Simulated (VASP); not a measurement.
# TiH2 (I4/mmm) in VASP: a series of runs

The runs below take TiH2 through single point, with PBE.

Program: VASP 6.6.1. These are calculated values, not measurements. Logs are shortened: lines on timing, memory, paths and dates and some standing lists are left out, and cuts for length are marked.

**1. The structure**

It takes space group I4/mmm (No. 139, tetragonal). The conventional cell has a = 3.193 Å, b = 3.193 Å, c = 4.267 Å, α = 90.00°, β = 90.00°, γ = 90.00°. Ti (site symmetry 4/mmm) is surrounded by 8 H at 1.92 Å. Around H (site symmetry -4m2) lie 4 Ti at 1.92 Å and 2 H at 2.13 Å.

**2. Single point, PBE**

INCAR

```
SYSTEM = TiH2
  PREC = Normal
  ENCUT = 500
  EDIFF = 1E-6
  ISMEAR = -1
  SIGMA = 0.15
  LREAL = .False.
  LASPH = .True.
  NELM = 100
  ALGO = Normal
  ISIF = 2
  LWAVE = .False.
  LCHARG = .False.
  GGA = PE
  NBANDS = 14
  ADDGRID = .False.
```

KPOINTS

```
Automatic mesh
0
Gamma
  13 13 13
  0 0 0
```

POSCAR

```
TiH2
1.0
   -1.5965000000      1.5965000000      2.1335000000
    1.5965000000     -1.5965000000      2.1335000000
    1.5965000000      1.5965000000     -2.1335000000
Ti H
1 2
Direct
    0.0000000000      0.0000000000      0.0000000000
    0.2500000000      0.7500000000      0.5000000000
    0.7500000000      0.2500000000      0.5000000000
```

Potentials or basis: VASP PAW PBE potentials, release 64 (Ti_sv, H).

Command:

```console
> cat potpaw_PBE.64/Ti_sv/POTCAR potpaw_PBE.64/H/POTCAR > POTCAR
> mpirun -np 1 vasp_std > vasp.out
```

OUTCAR:

```text
SYSTEM = TiH2
   PREC = Normal
   ENCUT = 500
   EDIFF = 1E-6
   ISMEAR = -1
   LREAL = .False.
   LASPH = .True.
   NELM = 100
   ISIF = 2
   GGA = PE

 Found    196 irreducible k-points:

 Following reciprocal coordinates:
            Coordinates               Weight
  0.000000  0.000000  0.000000      1.000000
  0.076923  0.000000  0.000000      8.000000
  0.153846  0.000000 -0.000000      8.000000
  0.230769  0.000000 -0.000000      8.000000
  0.307692  0.000000 -0.000000      8.000000
  0.384615  0.000000 -0.000000      8.000000
   k-points           NKPTS =    196   k-points in BZ     NKDIM =    196   number of bands    NBANDS=     14
   number of dos      NEDOS =    301   number of ions     NIONS =      3
   total plane-waves  NPLWV =   5832
   dimension x,y,z NGX =    18 NGY =   18 NGZ =   18
   dimension x,y,z NGXF=    36 NGYF=   36 NGZF=   36
   ions per type =               1   2
   NGX,Y,Z   is equivalent  to a cutoff of   9.63,  9.63,  9.63 a.u.
   NGXF,Y,Z  is equivalent  to a cutoff of  19.27, 19.27, 19.27 a.u.
 SYSTEM =  TiH2
   PREC   = normal    normal or accurate (medium, high low for compatibility)
   ISTART =      0    job   : 0-new  1-cont  2-samecut
   ICHARG =      2    charge: 1-file 2-atom 10-const
   ISPIN  =      1    spin polarized calculation?
   LNONCOLLINEAR =      F non collinear calculations
   LSORBIT =      F    spin-orbit coupling
   LASPH  =      T    aspherical Exc in radial PAW
   ENCUT  =  500.0 eV  36.75 Ry    6.06 a.u.   5.66  5.66  5.66*2*pi/ulx,y,z
   NELM   =    100;   NELMIN=  2; NELMDL= -5     # of ELM steps
   EDIFF  = 0.1E-05   stopping-criterion for ELM
   LREAL  =      F    real-space projection
   EDIFFG = 0.1E-04   stopping-criterion for IOM
   NSW    =      0    number of steps for IOM
   IBRION =     -1    ionic relax: 0-MD 1-quasi-New 2-CG
   NFREE  =      0    steps in history (QN), initial steepest desc. (CG)
   ISIF   =      2    stress and relaxation
   ISYM   =      2    0-nonsym 1-usesym 2-fastsym
   POTIM  = 0.5000    time-step for ionic-motion
   TEBEG  =    0.0;   TEEND  =   0.0 temperature during run
   PSTRESS=    0.0 pullay stress
   NELECT =      14.0000    total number of electrons
   NUPDOWN=      -1.0000    fix difference up-down
   EMIN   =  10.00;   EMAX   =-10.00  energy-range for DOS
   EFERMI =   0.00;   METHOD = LEGACY
   ISMEAR =    -1;   SIGMA  =   0.15  broadening in eV -4-tet -1-fermi 0-gaus
   EFERMI_NEDOS =   21; number of points for ismear=-14 and -15
   IALGO  =     38    algorithm
   IMIX   =      4    mixing-type and parameters
     AMIX     =   0.40;   BMIX     =  1.00
     AMIX_MAG =   1.60;   BMIX_MAG =  1.00
  volume/ion in A,a.u.               =       7.25        48.93
  Fermi-wavevector in a.u.,A,eV,Ry     =   1.413472  2.671076 27.183139  1.997904
  Thomas-Fermi vector in A             =   2.535114
   LORBIT       =      0    0 simple, 1 ext, 2 COOP (PROOUT), +10 PAW based schemes
   GGA     = PE    functional components
   LHFCALC =     F    Hartree Fock is set to
   AEXX    =    0.0000 exact exchange contribution
   IVDW    =     0    specifies the selected vdW correction
   LEPSILON=     F    determine dielectric tensor
   LRPA    =     F    only Hartree local field effects (RPA)
 non-spin polarized calculation
  energy-cutoff  :      500.00
  volume of cell :       21.75
 maximum number of plane-waves:       563
   NGX = 11   NGY = 11   NGZ = 11

 number of electron      13.9999991 magnetization

 Free energy of the ion-electron system (eV)
  ---------------------------------------------------
  ext. energy  EPLUGINS =         0.00000000
  ---------------------------------------------------
  free energy    TOTEN  =       -16.12887130 eV

  energy without entropy =      -16.02990882  energy(sigma->0) =      -16.07939006

 E-fermi :   7.7189     XC(G=0): -11.5307

 val. band max:        7.7095578334   @ k =  -0.1538   0.2308   0.0769
 cond. band min:       7.7189972398   @ k =  -0.0769   0.3077   0.0769
 fundamental gap:      0.0094394064
 Fermi energy:         7.7189114968

 k-point     1 :       0.0000    0.0000    0.0000
  band No.  band energies     occupation
      1     -49.5246      2.00000
      2     -25.6065      2.00000
      3     -25.6065      2.00000
      4     -25.5948      2.00000
      5      -2.7855      2.00000
      6       7.3882      1.80135
      7       7.3882      1.80135
      8       7.6754      1.14418
      9       8.2414      0.05957
     10       9.0003      0.00039
     11       9.3977      0.00003
     12      21.8730      0.00000
     13      23.2934      0.00000
     14      23.2934      0.00000

 k-point     2 :       0.0769    0.0000    0.0000
  band No.  band energies     occupation
      1     -49.5214      2.00000
      2     -25.6264      2.00000
      3     -25.6101      2.00000
      4     -25.6000      2.00000
      5      -2.6402      2.00000
      6       6.4233      1.99965
      7       7.4449      1.72272
      8       7.6345      1.27404
      9       8.9732      0.00047
     10       9.3517      0.00004
     11       9.4050      0.00003
     12      20.6750      0.00000
     13      23.3365      0.00000
     14      23.5302      0.00000

 k-point     3 :       0.1538    0.0000   -0.0000
  band No.  band energies     occupation
      1     -49.5125      2.00000
      2     -25.6888      2.00000
      3     -25.6201      2.00000
      4     -25.6065      2.00000
      5      -2.2210      2.00000
      6       5.2278      2.00000
      7       7.5693      1.46115
      8       7.7828      0.79018
      9       8.9478      0.00055
     10       9.2630      0.00007
     11      10.8388      0.00000
     12      18.9879      0.00000
     13      22.4658      0.00000
     14      23.3877      0.00000

 k-point     4 :       0.2308    0.0000   -0.0000
  band No.  band energies     occupation
      1     -49.4999      2.00000
      2     -25.7767      2.00000
      3     -25.6341      2.00000
      4     -25.6146      2.00000
      5      -1.5812      2.00000
      6       4.2165      2.00000
      7       7.6332      1.27830
      8       7.9247      0.40459
      9       9.0685      0.00025
     10       9.2462      0.00008
     11      12.0611      0.00000
     12      17.4060      0.00000
     13      21.1255      0.00000
     14      23.1868      0.00000

 k-point     5 :       0.3077    0.0000   -0.0000
  band No.  band energies     occupation
      1     -49.4865      2.00000
      2     -25.8688      2.00000
      3     -25.6489      2.00000
      4     -25.6230      2.00000
      5      -0.8180      2.00000
      6       3.4284      2.00000
      7       7.5678      1.46491
      8       7.9433      0.36607
      9       9.3958      0.00003
     10       9.4142      0.00002
     11      12.7665      0.00000
     12      16.0131      0.00000
     13      20.4429      0.00000
     14      22.4542      0.00000

 k-point     6 :       0.3846    0.0000   -0.0000
  band No.  band energies     occupation
      1     -49.4754      2.00000
      2     -25.9442      2.00000
      3     -25.6612      2.00000
      4     -25.6300      2.00000
      5      -0.0888      2.00000
      6       2.8805      2.00000
      7       7.4550      1.70619
      8       7.8725      0.52847
      9       9.6862      0.00000
     10       9.7893      0.00000
     11      12.8007      0.00000
     12      15.0340      0.00000
     13      20.4747      0.00000
     14      21.5762      0.00000

 [... further k-points ...]

------------------------ aborting loop because EDIFF is reached ----------------------------------------

  FORCE on cell =-STRESS in cart. coord.  units (eV):
  Direction    XX          YY          ZZ          XY          YZ          ZX
  --------------------------------------------------------------------------------------
  -------------------------------------------------------------------------------------
  Total       -0.1747905     -0.1747905      0.0797602      0.0000000      0.0000000      0.0000000
  in kB      -12.8747261    -12.8747261      5.8749798      0.0000000      0.0000000      0.0000000
  external PRESSURE =      -6.6248241 kB  Pullay stress =       0.0000000 kB

 VOLUME and BASIS-vectors are now :
 -----------------------------------------------------------------------------
  energy-cutoff  :      500.00
  volume of cell :       21.75
      direct lattice vectors                 reciprocal lattice vectors
    -1.596500000  1.596500000  2.133500000     0.000000000  0.313185092  0.234356691
     1.596500000 -1.596500000  2.133500000     0.313185092  0.000000000  0.234356691
     1.596500000  1.596500000 -2.133500000     0.313185092  0.313185092  0.000000000

 POSITION                                       TOTAL-FORCE (eV/Angst)
 -----------------------------------------------------------------------------------
      0.00000      0.00000      0.00000        -0.000000     -0.000000     -0.000000
      1.59650     -0.00000      1.06675        -0.000000      0.000000      0.000000
     -0.00000      1.59650      1.06675         0.000000     -0.000000      0.000000
 -----------------------------------------------------------------------------------
    total drift:                                0.000000      0.000000      0.000000

  FREE ENERGIE OF THE ION-ELECTRON SYSTEM (eV)
  ---------------------------------------------------
  free  energy   TOTEN  =       -16.1288712993 eV

  energy  without entropy=      -16.0299088156  energy(sigma->0) =      -16.07939006
```

It took 24 s on 1 thread of AMD EPYC 7R13 (Zen 3), shared host; peak memory 0.13 GiB.

These settings aren't checked as converged: the numbers below hold their error.

What came out:

| Item | Value |
| --- | --- |
| Free energy | -16.1289 eV |
| Pressure | -0.7 GPa |
| Band gap on the k mesh | none (metal or under the smearing width) |

**3. Single point, PBE**

INCAR, as its differences from that of step 2:

```diff
@@ -1,3 +1,3 @@
 SYSTEM = TiH2
-  PREC = Normal
+  PREC = Accurate
   ENCUT = 500
@@ -6,3 +6,3 @@
   SIGMA = 0.15
-  LREAL = .False.
+  LREAL = Auto
   LASPH = .True.
```

KPOINTS is that of step 2.

POSCAR is that of step 2.

Potentials or basis: VASP PAW PBE potentials, release 64 (Ti_sv, H).

Command:

```console
> cat potpaw_PBE.64/Ti_sv/POTCAR potpaw_PBE.64/H/POTCAR > POTCAR
> mpirun -np 1 vasp_std > vasp.out
```

OUTCAR:

```text
SYSTEM = TiH2
   PREC = Accurate
   ENCUT = 500
   EDIFF = 1E-6
   ISMEAR = -1
   LREAL = Auto
   LASPH = .True.
   NELM = 100
   ISIF = 2
   GGA = PE

 Found    196 irreducible k-points:

 Following reciprocal coordinates:
            Coordinates               Weight
  0.000000  0.000000  0.000000      1.000000
  0.076923  0.000000  0.000000      8.000000
  0.153846  0.000000 -0.000000      8.000000
[... 181 lines left out ...]

  FORCE on cell =-STRESS in cart. coord.  units (eV):
  Direction    XX          YY          ZZ          XY          YZ          ZX
  --------------------------------------------------------------------------------------
  -------------------------------------------------------------------------------------
  Total       -0.1542662     -0.1542662      0.0934325      0.0000000      0.0000000      0.0000000
  in kB      -11.3629477    -11.3629477      6.8820544      0.0000000      0.0000000      0.0000000
  external PRESSURE =      -5.2812803 kB  Pullay stress =       0.0000000 kB

 VOLUME and BASIS-vectors are now :
 -----------------------------------------------------------------------------
  energy-cutoff  :      500.00
  volume of cell :       21.75
      direct lattice vectors                 reciprocal lattice vectors
    -1.596500000  1.596500000  2.133500000     0.000000000  0.313185092  0.234356691
     1.596500000 -1.596500000  2.133500000     0.313185092  0.000000000  0.234356691
     1.596500000  1.596500000 -2.133500000     0.313185092  0.313185092  0.000000000

 POSITION                                       TOTAL-FORCE (eV/Angst)
 -----------------------------------------------------------------------------------
      0.00000      0.00000      0.00000        -0.000000      0.000000      0.000000
      1.59650     -0.00000      1.06675         0.000000     -0.000000     -0.000000
     -0.00000      1.59650      1.06675         0.000000      0.000000      0.000000
 -----------------------------------------------------------------------------------
    total drift:                               -0.000000      0.000000      0.000000

  FREE ENERGIE OF THE ION-ELECTRON SYSTEM (eV)
  ---------------------------------------------------
  free  energy   TOTEN  =       -16.1299785237 eV

  energy  without entropy=      -16.0310221558  energy(sigma->0) =      -16.08050034
```

OSZICAR:

```text
N       E                     dE             d eps       ncg     rms          rms(c)
DAV:   1     0.982132315135E+02    0.98213E+02   -0.70562E+03  5488   0.113E+03
DAV:   2    -0.133628905295E+02   -0.11158E+03   -0.10738E+03  5794   0.305E+02
DAV:   3    -0.185433178465E+02   -0.51804E+01   -0.51356E+01  7564   0.664E+01
DAV:   4    -0.186440766042E+02   -0.10076E+00   -0.10070E+00  5990   0.838E+00
DAV:   5    -0.186464461711E+02   -0.23696E-02   -0.23695E-02  6714   0.119E+00    0.136E+01
DAV:   6    -0.162227262795E+02    0.24237E+01   -0.32500E+00  5710   0.304E+01    0.287E+00
DAV:   7    -0.161390719879E+02    0.83654E-01   -0.33076E-01  6774   0.469E+00    0.139E+00
DAV:   8    -0.161292336763E+02    0.98383E-02   -0.63785E-02  6326   0.327E+00    0.536E-01
DAV:   9    -0.161303045576E+02   -0.10709E-02   -0.58163E-03  8102   0.101E+00    0.184E-01
DAV:  10    -0.161299883303E+02    0.31623E-03   -0.98885E-04  5830   0.511E-01    0.182E-02
DAV:  11    -0.161299805196E+02    0.78107E-05   -0.47556E-05  6124   0.902E-02    0.126E-02
DAV:  12    -0.161299784435E+02    0.20761E-05   -0.91093E-07  5250   0.115E-02    0.229E-03
DAV:  13    -0.161299785237E+02   -0.80255E-07   -0.31267E-07  2984   0.669E-03
   1 F= -.16129979E+02 E0= -.16080500E+02  d E =-.989564E-01
```

stdout:

```text
POSCAR found type information on POSCAR TiH
 POSCAR found :  2 types and       3 ions
 scaLAPACK will be used
 -----------------------------------------------------------------------------
|                                                                             |
|                                                                             |
|     You have a (more or less) 'small supercell' and for smaller cells       |
|     it is recommended to use the reciprocal-space projection scheme!        |
|     The real-space optimization is not efficient for small cells and it     |
|     is also less accurate ...                                               |
|     Therefore, set LREAL=.FALSE. in the INCAR file.                         |
|                                                                             |
 -----------------------------------------------------------------------------

 LDA part: xc-table for (Slater+PW92), standard interpolation
 POSCAR, INCAR and KPOINTS ok, starting setup
 FFT: planning ... GRIDC
 FFT: planning ... GRID_SOFT
 FFT: planning ... GRID
 WAVECAR not read
 entering main loop
```

Run time: 90 s. Hardware: 1 thread of AMD EPYC 7R13 (Zen 3), shared host; peak memory 0.14 GiB.

These settings aren't checked as converged: the numbers below hold their error.

What came out:

```
Free energy            : -16.1300 eV
Pressure               : -0.5 GPa
Band gap on the k mesh : none (metal or under the smearing width)
```

**4. Single point, PBE**

INCAR, as its differences from that of step 3:

```diff
@@ -3,6 +3,6 @@
   ENCUT = 500
-  EDIFF = 1E-6
+  EDIFF = 1E-4
   ISMEAR = -1
   SIGMA = 0.15
-  LREAL = Auto
+  LREAL = .False.
   LASPH = .True.
```

KPOINTS is that of step 3.

POSCAR is that of step 3.

Command:

```console
> cat potpaw_PBE.64/Ti_sv/POTCAR potpaw_PBE.64/H/POTCAR > POTCAR
> mpirun -np 1 vasp_std > vasp.out
```

Run time: 32 s. Hardware: 1 thread of AMD EPYC 7R13 (Zen 3), shared host; peak memory 0.15 GiB.

These settings aren't checked as converged: the numbers below hold their error.

What came out:

```
Free energy            : -16.1289 eV
Pressure               : -0.8 GPa
Band gap on the k mesh : none (metal or under the smearing width)
```

**5. Single point, PBE**

INCAR, as its differences from that of step 4:

```diff
@@ -2,4 +2,4 @@
   PREC = Accurate
-  ENCUT = 500
-  EDIFF = 1E-4
+  ENCUT = 400
+  EDIFF = 1E-6
   ISMEAR = -1
```

KPOINTS

```
Automatic mesh
0
Gamma
  15 15 15
  0 0 0
```

POSCAR is that of step 4.

Command:

```console
> cat potpaw_PBE.64/Ti_sv/POTCAR potpaw_PBE.64/H/POTCAR > POTCAR
> mpirun -np 1 vasp_std > vasp.out
```

Run time: 38 s. Hardware: 1 thread of AMD EPYC 7R13 (Zen 3), shared host; peak memory 0.14 GiB.

The run converged, but some of its settings lie outside the range that counts as converged, so its numbers aren't taken as properties of the crystal.

What came out:

| Property | Result |
| --- | --- |
| Free energy | -16.1151 eV |
| Pressure | -1.7 GPa |
| Band gap on the k mesh | none (metal or under the smearing width) |

**6. For comparison**

An earlier run on the cell as given: functional PBE; potentials or basis VASP PAW PBE potentials, release 64 (Ti_sv, H); cutoff 520 eV; k mesh 12 × 12 × 12; occupations fermi-dirac, width 0.05 eV; no spin polarisation.

* Pressure: -1.0 GPa
* Band gap on the k mesh: none (metal or under the smearing width)
